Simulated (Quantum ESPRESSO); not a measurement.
# SnS in Quantum ESPRESSO: convergence with k mesh

The system is SnS.

```xyz
8
Lattice="11.2000 0.0000 0.0000 0.0000 3.9870 0.0000 0.0000 0.0000 4.3340" Properties=species:S:1:pos:R:3 pbc="T T T"
Sn    9.8627    2.9903    3.8148
Sn    6.9373    0.9968    1.6478
Sn    4.2627    2.9903    2.6862
Sn    1.3373    0.9968    0.5192
S     1.6710    2.9903    2.2567
S     3.9290    0.9968    0.0897
S     7.2710    2.9903    4.2443
S     9.5290    0.9968    2.0773
```

- Program: Quantum ESPRESSO 7.5
- Task: single point
- Functional: PBE
- Potentials or basis: PseudoDojo 0.4.1 SR PBE standard
- Cutoff: 980 eV
- Density cutoff: 3918 eV
- k mesh: 1 × 1 × 1
- Occupations: methfessel-paxton, width 0.1 eV
- Spin: no spin polarisation

These are the settings of the first run; the series varies k mesh, with any setting tied to it.

Hardware: 1 thread of Arm Neoverse V2, with other jobs on the host.

```csv
k mesh,"energy less the tightest run, at zero smearing (meV/atom)",pressure (GPa),largest force (eV/Å),gap on the mesh (eV),SCF cycles,CPU time (s),peak memory (GiB)
1 × 1 × 1,587.31,12.11,2.785,1.121,11,14,0.18
1 × 2 × 1,625.69,8.66,0.733,1.263,10,26,0.2
1 × 2 × 2,74.50,3.21,0.527,0.980,10,51,0.22
1 × 3 × 2,17.11,2.79,0.154,0.861,10,53,0.22
1 × 4 × 2,1.82,2.92,0.148,1.002,10,77,0.24
1 × 4 × 3,0.00,2.96,0.163,1.010,10,76,0.24
```

Against the tightest run, the pressure stays within 0.1 GPa from 1 × 4 × 2 on; the gap on the mesh stays within 0.01 eV from 1 × 4 × 2 on. Not settled before the last step: the energy (to 1 meV/atom), the largest force (to 0.005 eV/Å). Meshes of other sizes hit other points, so gaps and Fermi surfaces needn't settle smoothly. The tightest run that finished is the yardstick and may itself not be fully converged.

Caveat, for the tightest run too: the k mesh is coarse (spacing up to 0.56 Å⁻¹), so the values aren't converged; this smearing can shift energies of a crystal with a gap; spin-orbit coupling is left out, which moves the levels of the heavy elements; an odd mesh through Γ misses points on the zone boundary, where band edges often lie.
